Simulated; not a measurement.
Runs of the program on MnAu. Symmetry: Pm-3m, No. 221, cubic system. Conventional cell: a = 3.208 Å, b = 3.208 Å, c = 3.208 Å, α = 90.00°, β = 90.00°, γ = 90.00°. Au (site symmetry m-3m) has 8 Mn at 2.78 Å as nearest neighbours. Mn (site symmetry m-3m) has 8 Au at 2.78 Å as nearest neighbours. The cell comes from a database or a generator and needn't be the stable form of this composition.

```tsv
task	level	potentials or basis	U	cutoff (eV)	basis error allowed	gap on the mesh (eV)	pressure (GPa)	moment (μB)
band structure	PBEsol	all-electron PAW datasets made for the crystal	-	260	-	-	-6.1	4.06
density of states	PBEsol	all-electron LAPW, scalar-relativistic	-	252	0.001 eV/atom	none	-6.0	4.06
band structure	PBEsol	all-electron LAPW, non-relativistic	-	252	0.001 eV/atom	-	8.2	3.92
band structure	LDA	all-electron LAPW, scalar-relativistic	-	252	0.001 eV/atom	-	-11.7	(b)
density of states	PBEsol+U	all-electron LAPW, scalar-relativistic	Au d U = 8 eV, Mn d U = 8 eV	252	0.001 eV/atom	none	15.2	4.89
band structure	PBEsol	all-electron LAPW, inner shells corrected to Dirac's equation	-	252	0.001 eV/atom	-	-6.0	4.06
density of states	PBEsol+U	all-electron LAPW, scalar-relativistic	Au d U = 4 eV, Mn d U = 4 eV	252	0.001 eV/atom	none	7.0	4.70
density of states	PBEsol+U	all-electron LAPW, scalar-relativistic	Au d U = 2 eV, Mn d U = 2 eV	252	0.001 eV/atom	none	0.9	4.43
density of states	PBEsol+U	all-electron LAPW, scalar-relativistic	Au d U = 6 eV, Mn d U = 6 eV	252	0.001 eV/atom	none	(a)	4.77
```

Alike in all rows: spin collinear, ferromagnetic start; cell as given; k mesh 8 × 8 × 8; smearing fermi-dirac 0.05 eV.

Task: Estimate the missing entries.

Result: (a) 11.1; (b) 3.96.

Caveats: the magnetic state may not be the lowest (some runs); U is the effective U less J, on atomic orbitals that reach past the spheres (some runs); the U is typed as a test and isn't derived for this compound (some runs); relativity is left out, which matters for the heavier elements (some runs).

A k mesh can miss the band edges, and the runs leave out spin-orbit coupling on Au.

A gap of «none» marks a metal or a gap under the smearing width.

Not every run made on this cell is shown here.

Cost: 9 timed runs behind this (inputs of 2 atoms) took 15 to 24 s of wall time each (median 21 s), on 2 threads of AMD EPYC 7R13 (Zen 3) or Arm Neoverse V1. Among them: LDA band structure, 19 s; PBEsol band structure (3 runs), 15 to 23 s each. Launch command: `dft run input.yaml --threads 2 --pin off --max-ram 6144MiB --backend cpu --events-out ev --progress --plain --runs-dir out`. Each time covers all that its run computed. The hosts were shared, and the program was a development build.
